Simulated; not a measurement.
**What is wrong with this input? (Hf2S)**

Intended: Hf2S, PBEsol, plane waves and PAW. The input:

```yaml
crystal:
  lattice:
    - [3.3742737662, 0.0, 0.0]
    - [-1.6871368831, 2.9222068008, 0.0]
    - [0.0, 0.0, 11.71740703]
  atoms:
    - { symbol: Hf, position: [0.6666666667, 0.3333333333, 0.89981164] }
    - { symbol: Hf, position: [0.3333333333, 0.6666666667, 0.39981164] }
    - { symbol: Hf, position: [0.6666666667, 0.3333333333, 0.60018836] }
    - { symbol: Hf, position: [0.3333333333, 0.6666666667, 0.10018836] }
    - { symbol: S, position: [0.0, 0.0, 0.75] }
    - { symbol: S, position: [0.0, 0.0, 0.25] }
basis:
  ecutwfc: 420
kpoints:
  mp_grid: { grid: [12, 12, 4] }
hamiltonian:
  xc: pbesol
scf:
  occupations: { method: gaussian, width: 0.1 }
  max_iter: 2
  convergence: { accept_max_iter: true }
  initial_density: { chi_scale: 0, normalization: atom }
output:
  forces: true
  stress: true
  eigenvalues: true
```

Command:

```bash
dft run input.yaml --threads 1 --pin off --max-ram 2560MiB --backend cpu --events-out ev --progress --plain --runs-dir out
```

The program printed (HF is the Harris–Foulkes energy, dr2 the density residual in eV):

```text
Warning: output.stress: scf.convergence.accept_max_iter lets an SCF close with its threshold on dr2 unmet. What such a close leaves in the stress no threshold then bounds, and a free energy that looks settled does not show it. To mend it, remove scf.convergence.accept_max_iter
Pseudopotential: Hf, paw, valence charge 26, recommended cutoff 420 eV (normal)
Pseudopotential: S, paw, valence charge 6, recommended cutoff 420 eV (normal)
Crystal: 6 atoms, lattice volume = 115.537 Å³
Basis set: ecut = 420 eV, 2271 PW (Γ), exchange–correlation on 48×48×160 points (8 copies of the dense FFT grid, shifted against one another)
Bands: 70, of which v1, the nominal top of the filled ones, is band 58 counted from 1 (57 counted from 0)
Symmetry: 24 space group operations
Space group: P63/mmc (ITA 194), of the structure as read, at distance tolerance 4.9e-5 Å
k-points: 57 of 576
PAW frozen core: Hf, regenerated for the run's functional, and the local potential with it (the file was generated under x = pbe(κ = 0.804, μ = 0.2195), c = pbe(β = 0.0667))
PAW frozen core: S, regenerated for the run's functional, and the local potential with it (the file was generated under x = pbe(κ = 0.804, μ = 0.2195), c = pbe(β = 0.0667))
Initial density: superposition of atomic densities
SCF iter   1: HF=-64169.497133 eV  Δρ=3.99e-2  dr2=3.24e0
SCF iter   2: F=-64167.846618 eV  HF=-64168.990679 eV  Δρ=2.58e-2  dr2=1.59e0
stopped at the declared iteration budget: scf.max_iter = 2 spent with dr2 = 1.6e0 eV against the standard gate 1.0e-7 eV (scf.convergence.accept_max_iter; the run is reported unconverged — every observable carries the unconverged density's error)
SCF 1 stopped at its iteration budget after 2 iterations (unconverged): F = -64167.846618 eV  dr2 = 1.59e0
SCF stopped at the declared iteration budget after 2 iterations (unconverged)
Free energy (F): -64167.846618 eV
E sigma→0 (E₀):  -64167.840313 eV
Entropy (-TS):   -0.012610 eV (-2.102 meV/atom)
Fermi energy:    18.413867 eV
--- Forces (eV/Å), atoms counted from 1 ---
  atom   1  Hf    -0.00000000    -0.00000000     0.27587295
  atom   2  Hf     0.00000000     0.00000000     0.27587295
  atom   3  Hf    -0.00000000    -0.00000000    -0.27587295
  atom   4  Hf     0.00000000     0.00000000    -0.27587295
  atom   5  S     -0.00000000     0.00000000     0.00000000
  atom   6  S     -0.00000000     0.00000000     0.00000000
--- Stress (GPa, compression-positive) ---
       -0.626816      -0.000000       0.000000
        0.000000      -0.626816      -0.000000
        0.000000      -0.000000      -3.141283
  P = ⅓ Tr σ = -1.4650 GPa (-14.650 kbar)
```

Question: Why did this happen?

Answer: The fault is an unconverged density accepted at the iteration limit. The numbers come from a density that isn't self-consistent. The cure is a higher limit and no acceptance.

Mended input, as a difference (which also takes the starting density of the reference run):

```diff
 scf:
-  max_iter: 2
-  convergence: { accept_max_iter: true }
-  initial_density: { chi_scale: 0, normalization: atom }
```

Result of the mended run: a pressure of -2.84 GPa, a largest force of 0.195 eV/Å, no gap.

The mended run took 27 s on 1 thread of Arm Neoverse V2, with other jobs on the host, peak memory 0.57 GiB.